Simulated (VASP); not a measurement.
Crystal: ZrGeTe.

```
Zr Ge Te
1.0
     3.86600    0.00000    0.00000
     0.00000    3.86600    0.00000
     0.00000    0.00000    8.59900
Zr Ge Te
2 2 2
Direct
  0.00000 0.50000 0.24900
  0.50000 0.00000 0.75100
  0.00000 0.00000 0.00000
  0.50000 0.50000 0.00000
  0.00000 0.50000 0.62800
  0.50000 0.00000 0.37200
```

```yaml
Program: VASP 6.6.1
Task: relaxation of cell and atoms
Functional: LDA
Potentials_or_basis: VASP PAW LDA potentials, release 64 (Zr_sv, Ge_d, Te)
Cutoff: 600 eV
k_mesh: 10 × 10 × 6
Occupations: methfessel-paxton, width 0.1 eV
Spin: no spin polarisation
```

At the start: pressure -3.3 GPa; volume 21.42 Å³/atom.

Task: Where does the relaxation end?

Result: Over 17 steps the energy falls by 12.5 meV/atom and the volume is 20.66 Å³/atom (-3.6 %); space group P4/nmm (No. 129, to 0.05 Å).

The path:
| step | energy change (eV) | largest force (eV/Å) | pressure (GPa) | volume (Å³) |
| --- | --- | --- | --- | --- |
| 1 | 0.0000 | 0.3639 | -3.26 | 128.52 |
| 2 | -0.0214 | 0.3575 | 3.57 | 120.58 |
| 3 | -0.0553 | 0.3595 | 0.32 | 123.98 |
| 4 | -0.0553 | 0.3593 | 0.43 | 123.89 |
| 5 | -0.0680 | 0.1970 | 0.26 | 124.04 |
| 6 | -0.0721 | 0.1167 | 0.07 | 124.18 |
| 7 | -0.0732 | 0.0314 | -0.14 | 124.37 |
| 8 | -0.0732 | 0.0298 | -0.19 | 124.40 |
| 9 | -0.0736 | 0.0341 | 0.11 | 123.99 |
| 10 | -0.0736 | 0.0342 | 0.14 | 123.97 |
| 11 | -0.0741 | 0.0288 | 0.14 | 123.93 |
| 12 | -0.0749 | 0.0097 | 0.15 | 123.81 |
| 13 | -0.0735 | 0.0717 | 0.19 | 123.58 |
| 14 | -0.0750 | 0.0095 | 0.15 | 123.78 |
| 15 | -0.0750 | 0.0104 | 0.16 | 123.76 |
| 16 | -0.0751 | 0.0095 | -0.19 | 124.14 |
| 17 | -0.0751 | 0.0072 | 0.01 | 123.96 |

Final structure:
```
Zr Ge Te
1.0
     3.81634    0.00000    0.00000
     0.00000    3.81634    0.00000
     0.00000    0.00000    8.51079
Zr Ge Te
2 2 2
Direct
  0.00000 0.50000 0.24821
  0.50000 0.00000 0.75179
  0.00000 0.00000 0.00000
  0.50000 0.50000 0.00000
  0.00000 0.50000 0.62027
  0.50000 0.00000 0.37973
```

Timing: the LDA cell relaxation behind this (6 atoms in its input) took 18 min (wall time) on 2 MPI ranks of Intel Xeon 6975P-C (Granite Rapids). Command: `mpirun -np 2 vasp_std > vasp.out`. The host was shared with other jobs, which can slow a run.
